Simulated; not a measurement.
**Sr2MnO4: magnetic orders on one cell**

Which pattern of moments lies lowest in Sr2MnO4 with PBE+U? It is held at the cell as deposited in COD.

Computed with an electronic-structure code (DFT, PBE+U, plane waves, PAW, unless a step's input says otherwise).

## 1. The system as given

The structure is tetragonal, space group I4/mmm (No. 139). Conventional cell: a = 3.787 Å, b = 3.787 Å, c = 12.496 Å, α = 90.00°, β = 90.00°, γ = 90.00°. Sr (site symmetry 4mm) has 9 O at 2.49 to 2.68 Å as nearest neighbours. Around Mn (site symmetry 4/mmm) lie 6 O at 1.89 to 1.96 Å. Around O (site symmetry mmm) lie 2 Mn at 1.89 Å and 4 Sr at 2.61 Å. Around O (site symmetry 4mm) lie 1 Mn at 1.96 Å and 5 Sr at 2.49 to 2.68 Å.

Structure file:

```
CELL_PARAMETERS angstrom
-3.78700 3.78700 12.49600
1.89350 -1.89350 6.24800
1.89350 1.89350 -6.24800
ATOMIC_POSITIONS crystal
Sr 0.17800 0.35600 0.00000
Sr 0.32200 0.64400 0.00000
Mn 0.00000 0.00000 0.00000
O 0.25000 0.00000 0.50000
O 0.00000 0.50000 0.50000
O 0.07850 0.15700 0.00000
O 0.42150 0.84300 0.00000
Sr 0.67800 0.35600 0.00000
Sr 0.82200 0.64400 0.00000
Mn 0.50000 0.00000 0.00000
O 0.75000 0.00000 0.50000
O 0.50000 0.50000 0.50000
O 0.57850 0.15700 0.00000
O 0.92150 0.84300 0.00000
```

## 2. Start: parallel

The input, input.yaml:

```yaml
crystal:
  lattice:
    - [-3.787, 3.787, 12.496]
    - [1.8935, -1.8935, 6.248]
    - [1.8935, 1.8935, -6.248]
  atoms:
    - { symbol: Sr, position: [0.178, 0.356, 0.0] }
    - { symbol: Sr, position: [0.322, 0.644, 0.0] }
    - { symbol: Mn, position: [0.0, 0.0, 0.0], spin: 4.5 }
    - { symbol: O, position: [0.25, 0.0, 0.5] }
    - { symbol: O, position: [0.0, 0.5, 0.5] }
    - { symbol: O, position: [0.0785, 0.157, 0.0] }
    - { symbol: O, position: [0.4215, 0.843, 0.0] }
    - { symbol: Sr, position: [0.678, 0.356, 0.0] }
    - { symbol: Sr, position: [0.822, 0.644, 0.0] }
    - { symbol: Mn, position: [0.5, 0.0, 0.0], spin: 4.5 }
    - { symbol: O, position: [0.75, 0.0, 0.5] }
    - { symbol: O, position: [0.5, 0.5, 0.5] }
    - { symbol: O, position: [0.5785, 0.157, 0.0] }
    - { symbol: O, position: [0.9215, 0.843, 0.0] }
  symmetry: { tolerance: 0.0003 }
hamiltonian:
  xc: pbe
  pseudopotentials: { kind: paw }
  hubbard: { sites: [{ species: Mn, l: d, u_eff: 4.0 }] }
basis:
  ecutwfc: 420
magnetization:
  spin_polarized: true
scf:
  occupations: { method: fermi_dirac, width: 0.05 }
kpoints:
  mp_grid: { grid: [4, 8, 8], shift: [0, 0, 0] }
output:
  forces: true
  stress: true
  eigenvalues: true
```

Started as:

```bash
dft run input.yaml --threads 2 --pin off --max-ram 5120MiB --backend cpu --events-out ev --progress --plain --runs-dir out
```

The program printed, shortened:

```text
[...]
Sr: projections on atomic orbitals take those of the free atom [Ar 3d10] 4s2 4p6 5s2, of charge +0.00 (hamiltonian.pseudopotentials.projection_atoms); the dataset's partial waves leave at most 2.8e-6 of an orbital's norm unspanned inside its sphere
Mn: projections on atomic orbitals take those of the free atom [Ne] 3s2 3p6 3d5 4s2, of charge +0.00 (hamiltonian.pseudopotentials.projection_atoms); the dataset's partial waves leave at most 9.0e-7 of an orbital's norm unspanned inside its sphere
O: projections on atomic orbitals take those of the free atom [He] 2s2 2p4, of charge +0.00 (hamiltonian.pseudopotentials.projection_atoms); the dataset's partial waves leave at most 1.9e-8 of an orbital's norm unspanned inside its sphere
[...]
Pseudopotentials: kind: paw
Pseudopotential: Sr, paw, valence charge 10, recommended cutoff 420 eV (normal), Sr.paw
Pseudopotential: Mn, paw, valence charge 15, recommended cutoff 420 eV (normal), Mn.paw
Pseudopotential: O, paw, valence charge 6, recommended cutoff 420 eV (normal), O.paw
Functional definition: PBE
[...]
Crystal: 14 atoms, lattice volume = 179.210 Å³
Basis set: ecut = 420 eV, 3517 PW (Γ), FFT grids on a1+2a3, a2+a3, a3, exchange–correlation on 108×54×96 points (8 copies of the dense FFT grid, shifted against one another)
Bands: 78, of which v1, the nominal top of the filled ones, is band 59 counted from 1 (58 counted from 0)
Symmetry: 8 space group operations
Space group: I4/mmm (ITA 139), of the structure as read, at distance tolerance 1.7e-3 Å
[...]
SCF iter  21: F=-26522.954954 eV  HF=-26522.954954 eV  |F-HF|=3.64e-8  |Δ(HF+E_count)|=   7.21e-8  Δρ=3.35e-6 (↑3.35e-6 ↓1.43e-6)  dr2=4.69e-8  dr2_m=1.91e-9  M=6.037 μB ∫|m|=6.977 μB  ethr=8.47e-11  ⟨swp⟩=2.6  Hψ=40053  notcnv=0
[...]
WARN: an SCF from antiferromagnetic starting moments (0.00, 0.00, -4.50, 0.00, 0.00, 0.00, 0.00, 0.00, 0.00, 4.50, 0.00, 0.00, 0.00, 0.00 Bohr magnetons, atom by atom) was not made, by what the run has read of turns of its moments that order reads lower: the deck asks for what bars it, or [...]
SCF converged after 21 iterations
Magnetization: 6.0367 μB (62.0184 up, 55.9816 down)
Absolute magnetization: 7.0200 μB (∫|ρ↑−ρ↓|, with the PAW one-centre terms)
Spin contamination: 0.2322 ħ² per cell (⟨S²⟩ above its minimum at these occupations)
[...]
Free energy (F): -26522.954954 eV
[...]
E sigma→0 (E₀):  -26522.950627 eV
Entropy (-TS):   -0.008654 eV (-0.618 meV/atom)
Fermi energy:    9.626437 eV
[...]
--- Forces (eV/Å), atoms counted from 1 ---
  atom   1  Sr    -0.00000000     0.00000001    -0.12329165
  atom   2  Sr     0.00000000    -0.00000001     0.12329165
  atom   3  Mn     0.00000000    -0.00000000    -0.00000000
  atom   4  O      0.00000000     0.00000000     0.00000000
  atom   5  O      0.00000000     0.00000000    -0.00000000
  atom   6  O     -0.00000000    -0.00000000    -0.04017009
  atom   7  O      0.00000000     0.00000000     0.04017009
  atom   8  Sr    -0.00000000     0.00000001    -0.12329165
[...]
--- Stress (GPa, compression-positive) ---
        5.566683       0.000000      -0.000000
        0.000000       5.566699      -0.000000
       -0.000000      -0.000000       3.164635
  P = ⅓ Tr σ = 4.7660 GPa (47.660 kbar)
--- Band table (eV; the first three rows and the last of 156) ---
[...]
Occupation matrices written to <dir>
```

Wall time 81 s (2 threads of Intel Xeon 6975P-C (Granite Rapids), shared host); peak memory 2 GiB.

## 3. Start: signs +−

Changes to input.yaml since step 2:

```diff
@@ -15,3 +15,3 @@
     - { symbol: Sr, position: [0.822, 0.644, 0.0] }
-    - { symbol: Mn, position: [0.5, 0.0, 0.0], spin: 4.5 }
+    - { symbol: Mn, position: [0.5, 0.0, 0.0], spin: -4.5 }
     - { symbol: O, position: [0.75, 0.0, 0.5] }
@@ -37 +37,5 @@
   eigenvalues: true
+  write_density: true
+  write_potential: true
+  elf: true
+  volumetric_format: npy
```

Started as:

```bash
dft run input.yaml --threads 2 --pin off --max-ram 5120MiB --backend cpu --events-out ev --progress --plain --runs-dir out
```

The program printed, shortened:

```text
[...]
Sr: projections on atomic orbitals take those of the free atom [Ar 3d10] 4s2 4p6 5s2, of charge +0.00 (hamiltonian.pseudopotentials.projection_atoms); the dataset's partial waves leave at most 2.8e-6 of an orbital's norm unspanned inside its sphere
Mn: projections on atomic orbitals take those of the free atom [Ne] 3s2 3p6 3d5 4s2, of charge +0.00 (hamiltonian.pseudopotentials.projection_atoms); the dataset's partial waves leave at most 9.0e-7 of an orbital's norm unspanned inside its sphere
O: projections on atomic orbitals take those of the free atom [He] 2s2 2p4, of charge +0.00 (hamiltonian.pseudopotentials.projection_atoms); the dataset's partial waves leave at most 1.9e-8 of an orbital's norm unspanned inside its sphere
[...]
[... 2 set-up lines as earlier in the session ...]
[...]
Free energy (F): -26523.017425 eV
[...]
E sigma→0 (E₀):  -26523.015999 eV
Entropy (-TS):   -0.002852 eV (-0.204 meV/atom)
Fermi energy:    9.720037 eV
[...]
--- Forces (eV/Å), atoms counted from 1 ---
  atom   1  Sr    -0.00000000    -0.00083358    -0.14425033
  atom   2  Sr     0.00000000     0.00083358     0.14425033
  atom   3  Mn     0.00000000     0.00000000     0.00000000
  atom   4  O      0.00000000    -0.00000000    -0.00000000
  atom   5  O      0.00000000     0.00000000    -0.00000000
  atom   6  O     -0.00000000     0.00017758    -0.01985962
  atom   7  O      0.00000000    -0.00017758     0.01985962
  atom   8  Sr    -0.00000000    -0.00083358    -0.14425033
[...]
--- Stress (GPa, compression-positive) ---
        5.422136       0.000000      -0.000000
        0.000000       4.278647       0.003063
       -0.000000       0.003063       3.320049
  P = ⅓ Tr σ = 4.3403 GPa (43.403 kbar)
--- Band table (eV; the first three rows and the last of 156) ---
[...]
Occupation matrices written to <dir>
```

Wall time 54 s (2 threads of Intel Xeon 6975P-C (Granite Rapids), shared host); peak memory 2 GiB.

## 4. Start: no spin

Changes to input.yaml since step 3:

```diff
@@ -8,3 +8,3 @@
     - { symbol: Sr, position: [0.322, 0.644, 0.0] }
-    - { symbol: Mn, position: [0.0, 0.0, 0.0], spin: 4.5 }
+    - { symbol: Mn, position: [0.0, 0.0, 0.0] }
     - { symbol: O, position: [0.25, 0.0, 0.5] }
@@ -15,3 +15,3 @@
     - { symbol: Sr, position: [0.822, 0.644, 0.0] }
-    - { symbol: Mn, position: [0.5, 0.0, 0.0], spin: -4.5 }
+    - { symbol: Mn, position: [0.5, 0.0, 0.0] }
     - { symbol: O, position: [0.75, 0.0, 0.5] }
@@ -28,3 +28,3 @@
 magnetization:
-  spin_polarized: true
+  spin_polarized: false
 scf:
```

Started as:

```bash
dft run input.yaml --threads 2 --pin off --max-ram 5120MiB --backend cpu --events-out ev --progress --plain --runs-dir out
```

The program printed, shortened:

```text
[...]
Sr: projections on atomic orbitals take those of the free atom [Ar 3d10] 4s2 4p6 5s2, of charge +0.00 (hamiltonian.pseudopotentials.projection_atoms); the dataset's partial waves leave at most 2.8e-6 of an orbital's norm unspanned inside its sphere
Mn: projections on atomic orbitals take those of the free atom [Ne] 3s2 3p6 3d5 4s2, of charge +0.00 (hamiltonian.pseudopotentials.projection_atoms); the dataset's partial waves leave at most 9.0e-7 of an orbital's norm unspanned inside its sphere
O: projections on atomic orbitals take those of the free atom [He] 2s2 2p4, of charge +0.00 (hamiltonian.pseudopotentials.projection_atoms); the dataset's partial waves leave at most 1.9e-8 of an orbital's norm unspanned inside its sphere
[...]
[... 2 set-up lines as earlier in the session ...]
[...]
SCF converged after 16 iterations
Free energy (F): -26517.347635 eV
[...]
E sigma→0 (E₀):  -26517.295176 eV
Entropy (-TS):   -0.104918 eV (-7.494 meV/atom)
Fermi energy:    10.263533 eV
[...]
--- Forces (eV/Å), atoms counted from 1 ---
  atom   1  Sr    -0.00000000     0.00000029    -0.29842249
  atom   2  Sr     0.00000000    -0.00000029     0.29842249
  atom   3  Mn     0.00000000     0.00000000     0.00000000
  atom   4  O      0.00000000     0.00000000     0.00000000
  atom   5  O      0.00000000    -0.00000000    -0.00000000
  atom   6  O     -0.00000000    -0.00000057     0.35799339
  atom   7  O      0.00000000     0.00000057    -0.35799339
  atom   8  Sr    -0.00000000     0.00000029    -0.29842249
[...]
--- Stress (GPa, compression-positive) ---
       -2.305919       0.000000       0.000000
        0.000000      -2.305320      -0.000008
        0.000000      -0.000008       5.534343
  P = ⅓ Tr σ = 0.3077 GPa (3.077 kbar)
--- Band table (eV; the first three rows and the last of 78) ---
[...]
Occupation matrices written to <dir>
```

Wall time 44 s (2 threads of Intel Xeon 6975P-C (Granite Rapids), shared host); peak memory 1.5 GiB.

## 5. Results

Signs and moments follow the atoms Mn3, Mn10; moments are those inside the atoms' spheres.

| start | moments at the end (μB) | net moment (μB/cell) | above the lowest (meV/atom) | gap on the mesh (eV) | pressure (GPa) |
| --- | --- | --- | --- | --- | --- |
| parallel | +2.64, +2.64 | 6.04 | 4.7 | 0.00 | 4.8 |
| signs +− | +2.61, -2.61 | 0.00 | 0.0 | 0.29 | 4.3 |
| no spin | none | 0.00 | 408.6 | 0.00 | 0.3 |

**Reading.** The lowest end, reached from «signs +−», has moments +2.61, -2.61 μB; the next state with moments, from «parallel», lies 4.7 meV/atom higher. Letting moments form gains 409 meV/atom against the run without spin. A gap opens in «signs +−» alone. The lowest state stands under 4.3 GPa at this fixed cell, so relaxing could change the energy differences. Only collinear patterns that fit this cell were tried.
